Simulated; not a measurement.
## LiNbO3 — field gradients at the nuclei

The cell is a structure deposited in the COD, ions relaxed with PBE at fixed cell.

```cif
data_LiNbO3
_symmetry_space_group_name_H-M 'R3c:H'
_symmetry_Int_Tables_number 161
_cell_length_a 5.1502
_cell_length_b 5.1502
_cell_length_c 13.8653
_cell_angle_alpha 90.000
_cell_angle_beta 90.000
_cell_angle_gamma 120.000
loop_
_atom_site_label
_atom_site_type_symbol
_atom_site_symmetry_multiplicity
_atom_site_Wyckoff_symbol
_atom_site_fract_x
_atom_site_fract_y
_atom_site_fract_z
Li Li 6 a 0.0000 0.0000 0.7223
Nb Nb 6 a 0.0000 0.0000 0.0044
O O 18 b 0.6771 0.7106 0.6080
```

One atom of each set is listed; the run and its k-mesh use a cell of 10 atoms with edges of 5.50, 5.50, 5.50 Å.

Method: Kohn–Sham DFT, r2SCAN, plane waves and PAW, scalar-relativistic, 500 eV cutoff, Γ-centred 7×7×7 k-points, Fermi–Dirac smearing 0.02 eV.

V_zz is the principal component of the electric field gradient with the largest magnitude, η = (V_xx − V_yy)/V_zz and C_Q = eQV_zz/h. ν_Q = 3|C_Q|/[2I(2I − 1)].

7Li: I = 3/2, Q = -40.10 mb; 93Nb: I = 9/2, Q = -320.0 mb; ¹⁷O: I = 5/2, Q = -25.58 mb. Q values from Pyykkö, Mol. Phys. 116, 1328 (2018).

| site | atoms | first shell | C_Q (MHz) | η | ν_Q (MHz) |
| --- | --- | --- | --- | --- | --- |
| Li | 2 | 6 O at 2.05–2.24 Å | -0.058 | 0.00 | 0.029 |
| Nb | 2 | 6 O at 1.88–2.14 Å | -27.3 | 0.00 | 1.14 |
| O | 6 | 2 Nb at 1.88–2.14 Å, 2 Li at 2.05–2.24 Å; also 1 Li at 3.31 Å | -1.30 | 0.88 | 0.194 |

An axis of threefold or higher order runs through Li and Nb, so V_zz lies along it and η is zero.

Without spin–orbit coupling (the program notes it for Nb) the gradients can shift by some per cent, and by up to a factor of two, as the program warns. With these PAW files V_zz is typically within 2 to 3 % of all-electron values, but misses above 10 % occur on Li.

Run time: the run behind this (10 atoms in its input) took 15 s of wall time on 4 threads of Intel Xeon Platinum 8259CL (Skylake/Cascade Lake), with a peak memory of 0.9 GiB. Launch command: `dft run input.yaml --threads 4 --pin off --max-ram 8192MiB --backend cpu --events-out ev --progress --plain --runs-dir out`. The host was shared, so the time is rough. The program was a development build.
